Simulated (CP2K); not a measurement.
Runs of CP2K 2026.2 on Al. It takes space group Im-3m (No. 229, cubic). The conventional cell has a = 3.182 Å, b = 3.182 Å, c = 3.182 Å, α = 90.00°, β = 90.00°, γ = 90.00°. Al (site symmetry m-3m) has 8 Al at 2.76 Å as nearest neighbours. This isn't the form of Al at room conditions, which is fcc.

| task | level | potentials or basis | cell | smearing | k points reduced by the point group | NGRIDS | potentials | EXTRAPOLATION | optimiser | gap on the mesh (eV) | pressure (GPa) |
| --- | --- | --- | --- | --- | --- | --- | --- | --- | --- | --- | --- |
| single point | LDA | GTH_POTENTIALS Al GTH-PADE-q3; TZVP-MOLOPT-PBE-GTH basis | as given | gaussian 0.05 eV | yes | 5 | Al GTH-PADE-q3 of GTH_POTENTIALS | - | - | none | -0.1 |
| single point | RPBE | POTENTIAL_UZH Al GTH-PBE-q3; TZVP-MOLOPT-PBE-GTH basis | as given | gaussian 0.02 eV | yes | 4 | Al GTH-PBE-q3 of POTENTIAL_UZH | - | - | none | 3.5 |
| relaxation of cell and atoms | LDA | GTH_POTENTIALS Al GTH-PADE-q3; TZVP-MOLOPT-PBE-GTH basis | relaxed | gaussian 0.01 eV | - | 5 | Al GTH-PADE-q3 of GTH_POTENTIALS | USE_PREV_P | BFGS | none | 0.0 |
| atomic charges | RPBE+D3(BJ) | POTENTIAL_UZH Al GTH-PBE-q3; TZVP-MOLOPT-PBE-GTH basis | volume scaled by 1.25 | fermi-dirac 0.02 eV | yes | 4 | Al GTH-PBE-q3 of POTENTIAL_UZH | - | - | none | (a) |
| single point | LDA | GTH_POTENTIALS Al GTH-PADE-q3; TZVP-MOLOPT-PBE-GTH basis | as given | gaussian 0.02 eV | yes | 4 | Al GTH-PADE-q3 of GTH_POTENTIALS | - | - | none | -0.2 |

Alike in all rows: no spin polarisation; k mesh 12 × 12 × 12.

**Question.** Fill in the values left out.

**Answer.** (a) -23.6.

Caveats: the basis of atomic orbitals isn't converged, which shifts pressures, moduli and gaps; the potentials were made for another functional, which shifts forces and pressure (some runs); the printed path begins after the first move (some runs); the run breaks the cell's symmetry a little (some runs); so large a pressure means that the cell lies far from this level's equilibrium, or that cutoff or potentials fall short (some runs); pairwise dispersion overbinds metals, which lowers pressure and volume (some runs).

A gap of «none» marks a metal or a gap under the smearing width.

Time and hardware: 5 timed runs behind this took 96 s to 6.5 min of wall time each (median 1.7 min), on one thread of Intel Xeon Platinum 8488C (Sapphire Rapids). Of these: RPBE single point, 98 s; LDA single point (2 runs), 1.7 to 1.8 min each; LDA cell relaxation, 6.5 min. Launch command of the longest: `OMP_NUM_THREADS=1 cp2k.psmp -i al_vcrelax.inp -o al_vcrelax.out`. The times give a sense of scale, and aren't a controlled comparison. The hosts were shared with other jobs.
